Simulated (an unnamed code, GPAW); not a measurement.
This is a calculation of Ti (Titanium) for the unnamed code.

input.yaml

```yaml
crystal:
  lattice:
    - [2.95, 0.0, 0.0]
    - [-1.475, 2.5547749412, 0.0]
    - [0.0, 0.0, 4.68]
  atoms:
    - { symbol: Ti, position: [0.6666666667, 0.3333333333, 0.75] }
    - { symbol: Ti, position: [0.3333333333, 0.6666666667, 0.25] }
kpoints:
  mp_grid: { grid: [10, 10, 6] }
scf:
  occupations: { method: gaussian, width: 0.026 }
hamiltonian:
  xc: pbe
  pseudopotentials: { kind: all_electron, lapw: { basis_error: 0.001 } }
output:
  forces: true
  stress: true
  eigenvalues: true
```

Potentials or basis: all-electron LAPW, scalar-relativistic.

The run is started by

```bash
$ dft run input.yaml --threads 1 --pin off --max-ram 3072MiB --backend cpu --events-out ev --progress --plain --runs-dir out
```

Problem. Translate it to GPAW 26.7.0 (ASE script). Potentials or basis there: GPAW PAW data sets (gpaw-data 1.2.1), cutoff 600 eV.

Solution. As run (cutoffs and basis follow the program's own potentials, and thresholds, step limits or extra output files can differ):

run.py

```python
from ase.dft.bandgap import bandgap
from ase.io import read, write
from ase.units import GPa
from gpaw import GPAW, PW

atoms = read('POSCAR')

calc = GPAW(mode=PW(600),
            xc='PBE',
            kpts={'size': (10, 10, 6), 'gamma': True},
            occupations={'name': 'methfessel-paxton', 'order': 0, 'width': 0.026000000000000002},
            nbands=24,
            convergence={'density': 1e-05, 'energy': 1e-05},
            maxiter=150,
            txt='gpaw.txt')
atoms.calc = calc
energy = atoms.get_potential_energy()
forces = atoms.get_forces()
stress = atoms.get_stress()
calc.write('gs.gpw')
write('result.traj', atoms)
print(f'Energy: {energy:.6f} eV')
print('Forces (eV/A):')
print(forces.round(4))
print('Stress (GPa):', (stress / GPa).round(3))
print('Fermi level:', round(calc.get_fermi_level(), 4), 'eV')
print(f'Gap: {bandgap(calc)[0]:.4f} eV, direct: {bandgap(calc, direct=True)[0]:.4f} eV')
```

POSCAR

```
Ti
1.0
    2.9500000000      0.0000000000      0.0000000000
   -1.4750000000      2.5547749412      0.0000000000
    0.0000000000      0.0000000000      4.6800000000
Ti
2
Direct
    0.6666666667      0.3333333333      0.7500000000
    0.3333333333      0.6666666667      0.2500000000
```

Potentials or basis: GPAW PAW data sets (gpaw-data 1.2.1), pw.

Launch:

```sh
$ OMP_NUM_THREADS=1 python run.py
```

Both were run:

|  | unnamed code | GPAW |
| --- | --- | --- |
| Pressure | -1.4 GPa | -2.0 GPa |

Where the unnamed code's input types no cutoff or centring, it takes its own default and a Γ-centred mesh.

Pressure is positive in compression.

Wall time of the runs with 2 atoms in the input: PBE single point in the unnamed code, 11 s on one thread of Intel Xeon at 2.5 GHz (Skylake/Cascade Lake). The times give a sense of scale. The hosts were shared, so the times are rough. The unnamed code was a development build.
